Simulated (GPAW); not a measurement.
Input of a GPAW 26.7.0 run:

run.py

```python
import numpy as np
from ase import Atoms
from ase.dft.bandgap import bandgap
from ase.io import write
from ase.units import Bohr
from gpaw import GPAW, PW
from gpaw.elf import elf_from_dft_calculation

atoms = Atoms(['Cu', 'O', 'Rh', 'O', 'Cu'],
              cell=[[3.0750008155, 0, 0.0],
                    [-1.5375004078, 2.663028823, 0.0],
                    [0.0, 0.0, 20.72167]],
              scaled_positions=[[0.6666666667, 0.3333333333, 0.3619399402],
                                [0.6666666667, 0.3333333333, 0.45388794],
                                [0.0, 0.0, 0.5],
                                [0.3333333333, 0.6666666667, 0.54611206],
                                [0.3333333333, 0.6666666667, 0.6380600598]],
              pbc=True)
atoms.pbc = (True, True, False)

calc = GPAW(mode=PW(600),
            xc='PBE',
            kpts={'size': (10, 10, 1), 'gamma': True},
            occupations={'name': 'fermi-dirac', 'width': 0.05},
            nbands=45,
            convergence={'density': 1e-05, 'energy': 1e-05},
            maxiter=150,
            poissonsolver={'dipolelayer': 'xy'},
            txt='gpaw.txt')
atoms.calc = calc
energy = atoms.get_potential_energy()
forces = atoms.get_forces()
calc.write('gs.gpw')
write('result.traj', atoms)
print(f'Energy: {energy:.6f} eV')
print('Forces (eV/A):')
print(forces.round(4))
print('Fermi level:', round(calc.get_fermi_level(), 4), 'eV')
print(f'Gap: {bandgap(calc)[0]:.4f} eV, direct: {bandgap(calc, direct=True)[0]:.4f} eV')

v = calc.get_electrostatic_potential().mean(axis=(0, 1))
z = np.arange(len(v)) * atoms.cell[2, 2] / len(v)
ef = calc.get_fermi_level()
np.savetxt('planar.dat', np.c_[z, v], fmt='%.4f')
below, above = np.interp([1.5, atoms.cell[2, 2] - 1.5], z, v) - ef
print(f'Work functions: bottom {below:.4f} eV, top {above:.4f} eV')
print('Dipole moment:', *calc.get_dipole_moment().round(5), 'e A')

# fields on the real-space grid
write('density.cube', atoms, data=calc.get_pseudo_density() * Bohr**3)
write('potential.cube', atoms, data=calc.get_electrostatic_potential())
write('elf.cube', atoms, data=elf_from_dft_calculation(calc).data)
```

Potentials or basis: GPAW PAW data sets (gpaw-data 1.2.1), pw.

Run with:

```sh
$ OMP_NUM_THREADS=1 python run.py
```

Predict the dipole across the slab.

0.00 e·Å.

Predict the work function of the lower face.

4.73 eV.

Predict the work function of the upper face.

4.73 eV.

What does it give for the largest force?

0.781 eV/Å.

Forces on the atoms (eV/Å):
```
Cu   0.000  0.000 -0.523
O    0.000  0.000 -0.781
Rh   0.000  0.000  0.000
O    0.000  0.000  0.781
Cu   0.000  0.000  0.523
```

Caveat: these data sets are soft for forces on short bonds; an odd number of electrons without spin polarisation forces a metal; a magnetic or distorted state may lie lower; the run has no spin polarisation; semilocal functionals often make such compounds metallic where correlation or magnetic order opens a gap, which also shifts bond lengths.

Timing: a run of the PBE single point behind this (5 atoms in its input) took 74 s (wall time) on one thread of Arm Neoverse V2. The host was shared with other jobs.
